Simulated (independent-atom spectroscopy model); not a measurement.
Peak areas are calculated for a homogeneous solid (computed cross sections, dipole angular factors, TPP-2M paths, tabulated binding energies of the elements, no chemical shifts). The TPP-2M gap parameter is set to 0, which shortens the paths if the solid is an insulator. Listed are full shells bound by more than 14 eV, with kinetic energy above 150 eV and area above 1 % of the strongest (a doublet is listed only if both partners pass the cuts on binding and kinetic energy, and then whole if its stronger partner passes 1 %); Auger lines and the 2s levels of N, O and F are left out, and shallow levels are bands in real solids. Conditions: photon energy 1253.6 eV, 45° between source and analyser; density 3.014 g/cm³.

Problem. Every element of the compound shows at least one peak. Which elements are present, and in what ratio?

```
binding energy (eV)  relative intensity
               22.7                 1.1
               77.5                22.4
               79.8                15.4
              161.3                14.7
              162.5                 8.5
              163.6                 4.3
              172.4                 7.1
              230.9                 8.0
              232.3                 5.5
              284.2                 6.0
              401.6                 9.7
              726.6               100.0
              740.5                67.8
             1003.0                23.9
             1071.0                 9.0
```

In this model the signal per atom, relative to the largest, is 1.00 for the peak at 726.6, 0.0851 for the peak at 162.5, 0.0597 for the peak at 284.2, 0.0970 for the peak at 401.6.

Solution. CsCSN. Assignments: 22.7 Cs 5s, 77.5 Cs 4d5/2, 79.8 Cs 4d3/2, 161.3 Cs 4p3/2, 162.5 S 2p3/2, 163.6 S 2p1/2, 172.4 Cs 4p1/2, 230.9 S 2s, 232.3 Cs 4s, 284.2 C 1s, 401.6 N 1s, 726.6 Cs 3d5/2, 740.5 Cs 3d3/2, 1003.0 Cs 3p3/2, 1071.0 Cs 3p1/2. Intensity over signal per atom gives Cs 100.0/1.00 ≈ 100, S 8.5/0.0851 ≈ 100, C 6.0/0.0597 ≈ 100, N 9.7/0.0970 ≈ 100, in the ratio 1 : 1 : 1 : 1.
